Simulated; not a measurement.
ZnS: from supercell energies to defect levels (Ga on the Zn site)

Level of theory: DFT PBE, scalar-relativistic, plane waves, PAW. Run with 420 eV cutoff, 2×2×2 k-mesh, Gaussian smearing of 0.01 eV, collinear spin in charge 0 alone.

Host crystal, relaxed:

```yaml
crystal:
  lattice:
    - [3.84616, 0.00000, 0.00000]
    - [-1.92308, 3.33087, 0.00000]
    - [0.00000, 0.00000, 12.58869]
  atoms:
    - { symbol: Zn, position: [0.66667, 0.33333, 0.75004] }
    - { symbol: Zn, position: [0.33333, 0.66667, 0.25004] }
    - { symbol: Zn, position: [0.00000, 0.00000, 0.50009] }
    - { symbol: Zn, position: [0.00000, 0.00000, 0.00009] }
    - { symbol: S, position: [0.66667, 0.33333, 0.93761] }
    - { symbol: S, position: [0.33333, 0.66667, 0.43761] }
    - { symbol: S, position: [0.00000, 0.00000, 0.68726] }
    - { symbol: S, position: [0.00000, 0.00000, 0.18726] }
```

The Ga on the Zn site was set at (0.667, 0.333, 0.750) of the host cell, in a supercell of 32 sites (645 Å³), relaxed at fixed cell in each charge q. In charge -1 some atom moved by up to 0.9 Å, so the relaxed defect can differ in kind from the start: near the site, 4 S at 2.36 Å became 3 S at 2.61 Å, 1 S at 2.80 Å (charge -1). The host's Kohn–Sham gap is 2.05 eV and its static dielectric constant 9.3 (mean). For each charge: the supercell's free energy over the neutral one with q electrons exchanged at the valence band top, F(q) − F(0) + qE_v; the image-charge term; and the term that aligns the potential far from the defect with the host's.

```csv
q,F(q) − F(0) + qE_v (eV),image charge (eV),alignment (eV)
+1,-2.315,0.227,0.030
0,0.000,0.000,0.000
-1,2.516,0.227,-0.045
```

Task: Add the terms and find the levels between neighbouring charges, ε(q/q′) = [A(q′) − A(q)]/(q − q′), with and without the two corrections.

Result: A(q): -2.058 eV for +1, 0.000 eV for 0, 2.699 eV for -1.
```csv
level,corrected (eV over E_v),uncorrected (eV)
(+1/0),2.06,2.31
(0/-1),2.70,2.52
```

As a check, a point charge in a simple cubic cell of this volume has q²αe²/(2εL) = 0.255 q² eV (e² = 14.40 eV Å, α = 2.837, L = 8.64 Å); the shape of the real cell and the anisotropy of ε can change it somewhat. The term grows as q², so it pushes donor levels down and acceptor levels up. The program doubts the alignment for q = -1, so levels beside it are uncertain by about that term.

Task: Which of these charges is lowest with the Fermi level at the valence band top, at mid-gap and at the conduction band bottom?

Result: The line A(q) + qE_F that lies lowest gives the charge: +1 at E_F = 0.00 eV, +1 at E_F = 1.02 eV, +1 at E_F = 2.05 eV. (+1/0) and (0/-1) fall outside this Kohn–Sham gap, so the change of charge isn't reached within it; the real gap is usually wider and may hold a localised level, while a level that comes from a carrier in the host's bands only marks the band edge and moves with it. In charge 0 the cell has partly filled levels, from a carrier spread over the host's bands, a defect level that the small cell broadens into a band, or a degenerate defect level that the symmetric start can't split, so the levels beside it are doubtful. In charge 0 the extra carrier may sit in the host's bands, sampled away from their edge; a term of -0.01 eV would put the level beside it at that edge (it also undoes corrections that don't apply to a spread carrier) and isn't included above. Charges beyond those computed could lie lower near the band edges.

Task: The neutral defect forms at 1.45 eV with atoms taken from and returned to the elements. What are the formation energies at those three Fermi levels, and what share of sites would hold the defect at 1200 K with E_F at mid-gap, if the host still stood at that temperature?

Result: E_f = E_f(0) + A(q) + qE_F = -0.61, 0.41, 1.44 eV. In the dilute limit the share is exp(−E_f/k_BT) = exp(−0.413/0.1034) = 0.018, leaving out degeneracy and vibrational entropy. A negative value marks a Fermi level that can't be reached at these chemical potentials: the defect would form first and pull it back. Both elements stand at their elemental potentials, a limit that the host or competing compounds often put out of reach. The small cell and the narrow Kohn–Sham gap leave errors of tenths of an eV or more, which change the share by orders of magnitude.

Cost: 7 of the runs behind this (inputs of 2 to 32 atoms) took 10 s to 2.6 min of wall time each (median 28 s), on 1 to 10 threads of Intel Xeon Platinum 8259CL (Skylake/Cascade Lake) or virtual AMD Turin (Zen 5), where recorded. Of these: PBE single point, 13 s on 4 threads; PBE relaxation (3 runs), 45 s to 2.6 min each on 4 threads. Launch command of the longest: `dft run input.yaml --threads 4 --pin off --max-ram 10240MiB --backend cpu --events-out ev --progress --plain --runs-dir out`. This isn't a like-for-like benchmark. Some machines were shared, so the times are rough. The program was a development build.
